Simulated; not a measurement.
## GdSF

Method: r²SCAN, scalar-relativistic; collinear spin; PAW, 500 eV, 6×6×4 k-mesh, Gaussian smearing of 0.05 eV; PAW files: the program's generated set soft_2.

```
Gd S F
1.0
     3.83505    0.00000    0.00000
     0.00000    3.83505    0.00000
     0.00000    0.00000    6.86123
Gd S F
2 2 2
Direct
  0.50000 0.00000 0.22863
  0.00000 0.50000 0.77137
  0.50000 0.00000 0.64662
  0.00000 0.50000 0.35338
  0.00000 0.00000 0.00000
  0.50000 0.50000 0.00000
```

The chain of runs began from a cell as deposited in COD, expanded in volume.

Magnetic state: ferromagnetic, site spin moments Gd 6.92 μB.

The run above is the reference. The same cell was run again with other input settings; several of them aren't fit for production, so the rows show the settings' effect and aren't properties of the material.

```tsv
keys changed	outcome	ΔE (meV/atom)	P (GPa)	gap on the mesh (eV)	cell moment (μB)	largest force component (eV/Å)	SCF iterations	rough core-seconds	new warnings
none (reference)	converged	0.0	0.0	1.44	14.00	0.006	–	–	–
hamiltonian.hubbard: {"sites": [{"species": "Gd", "l": "f", "u_eff": 1.0}], "double_counting": "amf"}; crystal.symmetry: {"detect": false}	converged	–	0.0	1.44	14.00	0.006	22	260	–
scf.eigensolver.kind: "davidson"; basis.precision: "f64"; scf.convergence.dr2_threshold: 0.0001	converged	0.0	0.0	1.45	14.00	0.006	12	70	force scf threshold loose; stress scf threshold loose
scf.mixing.algorithm: "anderson"; scf.mixing.beta: 0.1; scf.mixing.ndim: 8	converged	0.0	0.0	1.44	14.00	0.006	33	90	–
scf.occupations.width: 0.05 → null; scf.occupations.method: "gaussian" → "tetrahedron"	converged	0.0	0.0	1.44	14.00	0.006	24	80	band table not solved further; tetrahedron derivatives may miss energy slope
```

These changes also left energy (to 0.1 meV/atom), pressure, gap, moment and forces as in the reference: scf.occupations.width: 0.05 → 0.3; accuracy: "medium" | scf.lower_state_search: "light".

ΔE is the energy with the smearing extrapolated to zero. It is left out where the change alters the Hamiltonian or the spin treatment. The varied runs start from atomic densities (corrected by the program's trained start where that serves), with the default search for lower states unless a row changes it, while the reference went on from a saved state, so a magnet may end in another state whatever the setting.

Problem. What happens with these changes: basis.ecutwfc: 500 → "33.1 Ry"; kpoints.mp_grid.grid: [6, 6, 4] → [5, 5, 3]?

Solution. outcome converged, ΔE (meV/atom) 1.6, P (GPa) 0.0, gap on the mesh (eV) 1.44, cell moment (μB) 14.00, largest force component (eV/Å) 0.007, SCF iterations 16, rough core-seconds 18, new warnings cutoff below recommended.

Problem. What happens with these changes: basis.xc_grid: 1; basis.ecutwfc: 500 → "36.7 Ry"; hamiltonian.hubbard: {"sites": [{"species": "Gd", "l": "f", "u_eff": 6.0}], "double_counting": "fll"}?

Solution. outcome converged, P (GPa) 0.6, gap on the mesh (eV) 1.39, cell moment (μB) 14.00, largest force component (eV/Å) 0.013, SCF iterations 15, rough core-seconds 50, new warnings cutoff below recommended.

Around-mean-field double counting counts from each spin's mean occupation, so it hardly shifts a half-filled, fully polarised shell: those rows don't show that a U is idle.

1 further run (cut off, refused for memory, with changed atoms or starts, or in doubt) is left out.

Of the reference: Semilocal functionals without a U place occupied f levels too high and empty ones too low, so gaps that touch them come out too small. Spin–orbit coupling, which matters for such heavy elements, is left out. The run wasn't fully tested for a lower electronic state. Site moments are of spin, integrated over atomic spheres.

Hardware used for the timed runs behind this: 4 threads of Intel Xeon Platinum 8488C (Sapphire Rapids). The hosts were shared, and the program was a development build.
